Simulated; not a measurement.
Method: DFT PBE, scalar-relativistic, plane waves, PAW. Settings: cutoff 420 eV, Γ-centred meshes spaced at most about 0.3 Å⁻¹, and about 0.25 Å⁻¹ or finer for metals (2π included), Gaussian smearing. No spin polarisation in the final relaxations.

All energies are static (0 K, no zero-point motion). Lower structures may exist.

Problem. Order these relaxed structures of Al3Ni2 by energy, lowest first, with the energy over the lowest of them.
A.

```
CELL_PARAMETERS angstrom
3.87575 0.00000 0.00000
0.00000 3.87575 0.00000
0.00000 0.00000 4.89672
ATOMIC_POSITIONS crystal
Al 0.50000 0.00000 0.00000
Al 0.00000 0.50000 0.00000
Al 0.50000 0.50000 0.50000
Ni 0.00000 0.00000 0.72906
Ni 0.00000 0.00000 0.27094
```

B.

```
CELL_PARAMETERS angstrom
4.38438 0.00000 0.00000
0.00000 4.38438 0.00000
0.00000 0.00000 4.38438
ATOMIC_POSITIONS crystal
Al 0.50000 0.00000 0.00000
Al 0.00000 0.50000 0.00000
Al 0.00000 0.00000 0.50000
Ni 0.50000 0.50000 0.50000
Ni 0.00000 0.00000 0.00000
```

C.

```
CELL_PARAMETERS angstrom
4.04298 0.00000 0.00000
-2.02149 3.50132 0.00000
0.00000 0.00000 4.90504
ATOMIC_POSITIONS crystal
Al 0.00000 0.00000 0.00000
Al 0.33333 0.66667 0.64756
Al 0.66667 0.33333 0.35244
Ni 0.33333 0.66667 0.14648
Ni 0.66667 0.33333 0.85352
```

D.

```
CELL_PARAMETERS angstrom
3.84192 0.00000 0.00000
-1.92096 3.32720 0.00000
0.00000 0.00000 7.82145
ATOMIC_POSITIONS crystal
Al 0.00000 0.00000 0.16969
Al 0.00000 0.00000 0.83031
Al 0.00000 0.00000 0.50000
Ni 0.33333 0.66667 0.00000
Ni 0.66667 0.33333 0.00000
```

Solution. C (0 meV/atom), A (430 meV/atom), B (773 meV/atom), D (813 meV/atom). Forms: C P-3m1; A P4/mmm; B Pm-3m; D P6/mmm. Counting all near atoms (those within 1.25 times the shortest distance at each site; a plus sign parts nearer from farther groups; a slash parts the counts of unlike sites): C has Al 11/6+6, Ni 11; A has Al 4+4/16, Ni 5+1; B has Al 2, Ni 6/12+8; D has Al 2/8, Ni 3+6.

The P-3m1 cell at 13.9 Å³/atom was relaxed from a Materials Project cell. Trial moments died out on the coarse mesh in P-3m1, P4/mmm, Pm-3m and P6/mmm; another magnetic start might hold. With atoms moved at random, P-3m1 came back. Other cells relaxed within their symmetry can be saddle points. Some candidate types were left out of the draw beforehand, so a known form may be missing.

Wall-clock times with 5 atoms in the input, where recorded: PBE single point (4 runs), 5.7 to 27 s each; PBE cell relaxation (4 runs), 20 to 60 s each. They ran on one thread of Arm Neoverse V1. Launch command: `dft run input.yaml --threads 1 --pin off --max-ram 2560MiB --backend cpu --events-out ev --progress --plain --runs-dir out`. Each time covers all that its run computed. The hosts were shared with other jobs. The program was a development build.
